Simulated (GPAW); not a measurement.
Runs of GPAW 26.7.0 on MgB2. It takes space group P6/mmm (No. 191, hexagonal). Conventional cell: a = 3.085 Å, b = 3.085 Å, c = 3.523 Å, α = 90.00°, β = 90.00°, γ = 120.00°. Mg (site symmetry 6/mmm) is surrounded by 12 B at 2.51 Å. B (site symmetry -6m2) is surrounded by 3 B at 1.78 Å. 

| task | level | potentials or basis | cell | k mesh | cutoff (eV) | maxiter | optimizer | fmax | max steps | convergence | gap on the mesh (eV) | pressure (GPa) | relaxed volume (Å³/atom) |
| --- | --- | --- | --- | --- | --- | --- | --- | --- | --- | --- | --- | --- | --- |
| relaxation of cell and atoms | PBEsol+D4 | PAW data sets generated in the run's folder for this functional, pw | relaxed | 7 × 7 × 6 | 800 | 150 | BFGS | 0.02 eV/Å | 60 | density=1e-05 forces=0.0001 | none | -0.1 | (b) |
| relaxation of cell and atoms | PBEsol | PAW data sets generated in the run's folder for this functional, pw | relaxed | 7 × 7 × 6 | 800 | 150 | BFGS | 0.02 eV/Å | 60 | density=1e-05 forces=0.0001 | none | 0.0 | 9.48 |
| relaxation of cell and atoms | PBEsol+D3 | PAW data sets generated in the run's folder for this functional, pw | relaxed | 7 × 7 × 6 | 800 | 150 | BFGS | 0.02 eV/Å | 60 | density=1e-05 forces=0.0001 | none | -0.1 | 9.29 |
| relaxation of cell and atoms | PBEsol+D3(BJ) | PAW data sets generated in the run's folder for this functional, pw | relaxed | 7 × 7 × 6 | 800 | 150 | BFGS | 0.02 eV/Å | 60 | density=1e-05 forces=0.0001 | none | -0.2 | 9.23 |
| relaxation of cell and atoms | PBEsol+D3(BJ)+ATM | PAW data sets generated in the run's folder for this functional, pw | relaxed | 7 × 7 × 6 | 800 | 150 | BFGS | 0.02 eV/Å | 60 | density=1e-05 forces=0.0001 | none | -0.1 | 9.28 |
| single point | LDA | the program's PAW data sets (release 1.2.1) made for this functional, other valence, pw | as given | 8 × 8 × 6 | 650 | 120 | - | - | - | default | none | (a) | - |

Alike in all rows: no spin polarisation; smearing fermi-dirac 0.05 eV.

Task: Fill in the values left out.

Result: (a) -6.2; (b) 9.34.

Caveats: the real-space grid changes only in steps as the cell moves (some runs); pairwise dispersion overbinds metals, which lowers pressure and volume (some runs); the cutoff is short for stress and forces, so pressures can be off by a GPa or more (some runs).

A gap of «none» marks a metal or a gap under the smearing width.

The runs don't all hold the same shells in valence.

Runs at the PBE level aren't shown here.

Run times: 6 timed runs behind this (inputs of 3 atoms) took 11 to 76 s of wall time each (median 39 s), on one thread of Arm Neoverse V1 or Intel Xeon 6975P-C (Granite Rapids). Among them: LDA single point, 11 s; PBEsol cell relaxation, 21 s; PBEsol+D3(BJ) cell relaxation, 39 s; PBEsol+D3 cell relaxation, 39 s; PBEsol+D4 cell relaxation, 76 s. Each time covers all that its run computed. The hosts were shared, so the times are rough.
